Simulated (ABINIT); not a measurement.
Runs of ABINIT 10.8.3 (patched build) on AlP. It takes space group F-43m (No. 216, cubic). Conventional cell: a = 5.451 Å, b = 5.451 Å, c = 5.451 Å, α = 90.00°, β = 90.00°, γ = 90.00°. Around P (site symmetry -43m) lie 4 Al at 2.36 Å. Around Al (site symmetry -43m) lie 4 P at 2.36 Å. 

| task | level | potentials or basis | k mesh | cutoff (eV) | smearing | other keys | gap on the mesh (eV) | V0 of scaled cells (Å³/atom) | B0 (GPa) |
| --- | --- | --- | --- | --- | --- | --- | --- | --- | --- |
| single point | B3LYP | SPMS NC PBE v1.0 | 8 × 8 × 8 | 381 | fermi-dirac 0.05 eV | - | (a) | - | - |
| equation of state | PBE0 | SPMS NC PBE v1.0 | 6 × 6 × 6 | 381 | fixed | - | - | 20.52 | (b) |
| single point | PBE0 | SPMS NC PBE v1.0 | 8 × 8 × 8 | 381 | fixed | nband = 16 | 3.00 | - | - |
| single point | PBE0 | PseudoDojo NC SR PBE v0.4.1 standard | 8 × 8 × 8 | 435 | fixed | - | 3.00 | - | - |
| equation of state | B3LYP | SPMS NC PBE v1.0 | 6 × 6 × 6 | 381 | fermi-dirac 0.05 eV | - | - | 21.24 | 82 |

Alike in all rows: no spin polarisation; cell as given.

**Question.** Estimate the missing entries.

**Answer.** (a) 3.07; (b) 91.

Caveats: the potentials were made for another functional, which shifts forces and pressure; exact exchange is summed on a coarse mesh, which widens gaps by tenths of an eV (some runs); pressures at fixed basis lie under the slope of the energies (some runs).

A k mesh can miss the band edges.

Wall times with 2 atoms in the input: B3LYP single point, 5.8 min; PBE0 equation of state, 7.6 min; B3LYP equation of state, 7.6 min; PBE0 single point (2 runs), 8.9 to 17 min each. They ran on 4 MPI ranks of Arm Neoverse V2. Launch command: `mpirun --bind-to none -np 4 abinit run.abi > log 2>&1`. Each time covers all that its run computed. The hosts were shared with other jobs.
